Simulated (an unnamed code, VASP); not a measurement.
# Cross-check of BAs between VASP and the unnamed code, part 2 of 2

One calculation is typed for both programs; each brings its own data sets. How far apart do they land? The cell is taken from a series of runs on this material, whose earlier steps may have relaxed, scaled, displaced or heated it; both programs get it as it stands.

VASP 6.6.1 and the unnamed code.

So far. Step 5 (VASP: single point, LDA, pair 2): The run ends at a pressure of -5.39 GPa, with forces up to 0.0035 eV/Å. Step 6 (unnamed code: single point, LDA, pair 2): The run ends at a pressure of -6.04 GPa, with forces up to 1.4e-4 eV/Å.

**8. VASP: single point, LDA, pair 3**

Level of this step: LDA; plane waves and PAW (B, As) (VASP).

A single point takes one fixed geometry, so differences don't come from the geometry; what else differs is listed under the comparison. The cell compared in this pair holds 27.52 Å³, against 27.72 Å³ for the pair before.

File INCAR:

```
SYSTEM = BAs
PREC = Accurate
ENCUT = 500
EDIFF = 1E-06
NELM = 120
ISMEAR = -1
SIGMA = 0.02
LREAL = .FALSE.
ALGO = Normal
GGA = PW92
NBANDS = 10
LORBIT = 11
LWAVE = .FALSE.
LCHARG = .FALSE.
ISIF = 2
LASPH = .TRUE.
GGA_COMPAT = .FALSE.
EFERMI = MIDGAP
```

File POSCAR:

```
BAs
1.0
   -1.7058137924     -0.9848520522      2.7304222176
    1.7058137924     -0.9848520522      2.7304222176
    0.0000000000      1.9697041044      2.7304222176
B As
1 1
Direct
    0.0005714508      0.0005714508      0.0005714508
    0.7494285492      0.7494285492      0.7494285492
```

File KPOINTS:

```
Automatic mesh
0
Gamma
8 8 8
0 0 0
```

PAW data sets: B and As (LDA family, release 64).

Launch:

```
$ mpirun -np 1 vasp_std
```

Numbers of over 12 decimals in the logs are rounded to 6 here.

What it wrote:

```text
[... set-up lines as in an earlier step ...]
 entering main loop
       N       E                     dE             d eps       ncg     rms          rms(c)
DAV:   1     0.975517668115E+01    0.97552E+01   -0.36116E+03  1300   0.673E+02
DAV:   2    -0.129683442992E+02   -0.22724E+02   -0.21459E+02  1808   0.102E+02
DAV:   3    -0.136083017814E+02   -0.63996E+00   -0.63861E+00  1560   0.168E+01
DAV:   4    -0.136101392113E+02   -0.18374E-02   -0.18373E-02  1594   0.101E+00
[...]
DAV:  10    -0.129063414492E+02   -0.71160E-05   -0.86658E-05  1426   0.565E-02    0.132E-02
DAV:  11    -0.129063428258E+02   -0.13766E-05   -0.16283E-06  1532   0.956E-03    0.118E-02
DAV:  12    -0.129063426839E+02    0.14186E-06   -0.70914E-07   816   0.384E-03
   1 F= -.12906343E+02 E0= -.12906343E+02  d E =-.664933E-13
```

OUTCAR, selected parts (step 8):

```text
  Total       -1.1011011     -1.1011011     -0.1024032      0.0000000     -0.0000000      0.0000000
  in kB      -64.0994227    -64.0994227     -5.9612925      0.0000000     -0.0000000      0.0000000
  external PRESSURE =     -44.7200460 kB  Pullay stress =       0.0000000 kB

 POSITION                                       TOTAL-FORCE (eV/Angst)
 -----------------------------------------------------------------------------------
      0.00000      0.00000      0.00468         0.000000     -0.000000      0.005681
      0.00000      0.00000      6.13877         0.000000      0.000000     -0.005681
 -----------------------------------------------------------------------------------
    total drift:                               -0.000000      0.000000     -0.000240

  FREE ENERGIE OF THE ION-ELECTRON SYSTEM (eV)
  ---------------------------------------------------
  free  energy   TOTEN  =       -12.9063426839 eV

  energy  without entropy=      -12.9063426839  energy(sigma->0) =      -12.90634268

[... 1 part as in an earlier step ...]

[... 2 further parts left out ...]
[key lines of the parts left out:]
E-fermi :   6.6633
```

The run ends at a pressure of -4.47 GPa, with forces up to 0.0057 eV/Å.

**9. The unnamed code: single point, LDA, pair 3**

The same cell, functional (in two slightly different forms), mesh and smearing now go to the unnamed code, which takes its cutoff from its data sets.

The cell is taken from a series of runs on this material, whose earlier steps may have relaxed, scaled, displaced or heated it; both programs get it as it stands.

File input.yaml:

```yaml
crystal:
  lattice:
    - [-1.7058137924, -0.9848520522, 2.7304222176]
    - [1.7058137924, -0.9848520522, 2.7304222176]
    - [0.0, 1.9697041044, 2.7304222176]
  atoms:
    - { symbol: B, position: [0.0005714508, 0.0005714508, 0.0005714508] }
    - { symbol: As, position: [0.7494285492, 0.7494285492, 0.7494285492] }
kpoints:
  mp_grid: { grid: [8, 8, 8] }
hamiltonian:
  xc: lda
scf:
  occupations: { method: fermi_dirac, width: 0.02 }
  n_extra_bands: 4
output:
  eigenvalues: true
  forces: true
  stress: true
```

Launch:

```
$ dft run input.yaml --threads 8 --pin off --max-ram 18432MiB --backend cpu --events-out ev --progress --plain --runs-dir out
```

What it wrote:

```text
[...]
Crystal: 2 atoms, lattice volume = 27.522 Å³
Basis set: ecut = 420 eV, 537 PW (Γ)
Bands: 13, of which v1, the nominal top of the filled ones, is band 9 counted from 1 (8 counted from 0)
Symmetry: 6 space group operations
[...]
k-points: 65 of 512 (time reversal used)
[...]
--- Band table (eV; the first three rows and the last of 65) ---
  k-point 0: bands = [... 5 lower, -4.6181, 10.6387, 10.6387, 10.7772, 13.8249, 13.8249, 14.0621, 15.2819]
  k-point 1: bands = [... 5 lower, -4.3683, 8.6819, 10.2215, 10.3338, 14.0098, 14.3903, 14.6587, 16.4919]
  k-point 2: bands = [... 5 lower, -3.6426, 5.7490, 9.5451, 9.6313, 13.7341, 15.2036, 15.4106, 18.4115]
  k-point 64: bands = [... 5 lower, -1.6646, 2.0299, 8.7580, 8.7580, 13.0418, 15.3281, 15.3281, 19.2692]
[key lines of the parts left out:]
SCF converged after 6 iterations
Free energy (F): -4923.502672 eV
Fermi energy:    11.283907 eV
P = ⅓ Tr σ = -5.1506 GPa (-51.506 kbar)
```

Wall time 0.44 s (8 threads of Arm Neoverse V2, shared host); peak memory 0.32 GiB.

The run ends at a pressure of -5.15 GPa, with forces up to 3.8e-4 eV/Å.

**10. Side by side**

What differs besides the data sets and the points named for the pairs above, as far as they apply: the data sets hold 18 valence electrons in the unnamed code (on its default PAW (the set named soft_2) files) and 8 in VASP. Total energies have different zeros and are not compared.

Both answers:

```csv
quantity,unnamed code,VASP,difference
pressure (GPa),-5.15,-4.47,-0.68
gap on the k mesh (eV),1.049,1.045,+0.004
```

The largest component of a force difference here is 5 meV/Å. A gap on the mesh is an upper bound, since the band edges may lie between its points.

**11. Summary of results**

| Property | Result |
| --- | --- |
| difference in gap on the k mesh (single point, LDA, pair 1) | 0.0037 eV |
| difference in pressure (single point, LDA, pair 1) | -0.74 GPa |
| difference in gap on the k mesh (single point, LDA, pair 2) | 0.0037 eV |
| difference in pressure (single point, LDA, pair 2) | -0.65 GPa |
| difference in gap on the k mesh (single point, LDA, pair 3) | 0.0039 eV |
| difference in pressure (single point, LDA, pair 3) | -0.68 GPa |

What this shows: The difference in pressure is -0.74 GPa (single point, LDA, pair 1), within the 1 GPa picked in this series as the mark of a large difference. The data sets hold unlike numbers of valence electrons (18 in the unnamed code and 8 in VASP), so part of the differences may come from the potentials. 5 further pairs of this series are not shown here. Such differences can come from data sets, numerical settings and the points named under the comparisons, not from the functional's error against experiment.

[Lines on the potential files, build, host, timing and source positions are cut from VASP's logs without a mark.]

[Logs are printed without paths, hosts, clocks, repeated set-up lines and the standing remarks that a program may print on its own settings, such as how far it seeks lower states.]

[Hosts, paths, dates, database ids (printed as entryN), source tags and the programs' standing remarks are cut or masked in the printed files.]

[VASP runs that did not converge can be left out without a line of their own.]
